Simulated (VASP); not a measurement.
Crystal: TiP.

```
Ti P
1.0
     4.23391    0.00000    0.00000
    -2.11696    3.66667    0.00000
     0.00000    0.00000    4.87092
Ti P
2 2
Cartesian
  0.0000 2.4444 1.2177
  2.1170 1.2222 3.6532
  2.1170 1.2222 1.2177
  0.0000 2.4444 3.6532
```

The cell comes from a database or a generator and needn't be the stable form of this composition.

```yaml
Program: VASP 6.6.1
Task: single point
Functional: PBEsol
Potentials_or_basis: VASP PAW PBE potentials, release 64 (Ti_sv, P)
Cutoff: 520 eV
k_mesh: 7 × 7 × 6
Occupations: fermi-dirac, width 0.05 eV
Spin: no spin polarisation
```

On this cell: pressure -3.4 GPa; largest force under 0.003 eV/Å; band gap on the k mesh none (metal or under the smearing width).

The same run follows on a disturbed copy (atoms moved at random, drawn with an rms of 0.05 Å):

```
Ti P
1.0
     4.23391    0.00000    0.00000
    -2.11696    3.66667    0.00000
     0.00000    0.00000    4.87092
Ti P
2 2
Direct
  0.33613 0.66988 0.23484
  0.66454 0.33241 0.74728
  0.67269 0.34385 0.25306
  0.32375 0.66626 0.75241
```

Task: What changes?

Result: The energy (extrapolated to zero smearing) moves by +15.7 meV/atom; pressure -3.1 GPa; largest force 1.068 eV/Å; band gap on the k mesh none (metal or under the smearing width).

Forces in eV/Å, atoms in the order of the input:
```
Ti  -0.089  0.148  1.054
Ti  -0.206  0.080  0.498
P   -0.035 -0.275 -0.547
P    0.330  0.047 -1.005
```

Stress tensor (GPa, compression positive):
```
-2.34  0.75  0.06
 0.75 -3.59 -0.09
 0.06 -0.09 -3.32
```

Caveats: the PAW data sets were made with another functional, which shifts forces and pressure a little.

Of two timed runs behind this (PBEsol single point; inputs of 4 atoms), the shorter took 26 s of wall time and the longer 2 min, on one MPI rank of Intel Xeon 6975P-C (Granite Rapids). Launch command: `mpirun -np 1 vasp_std > vasp.out`. The hosts were shared with other jobs.
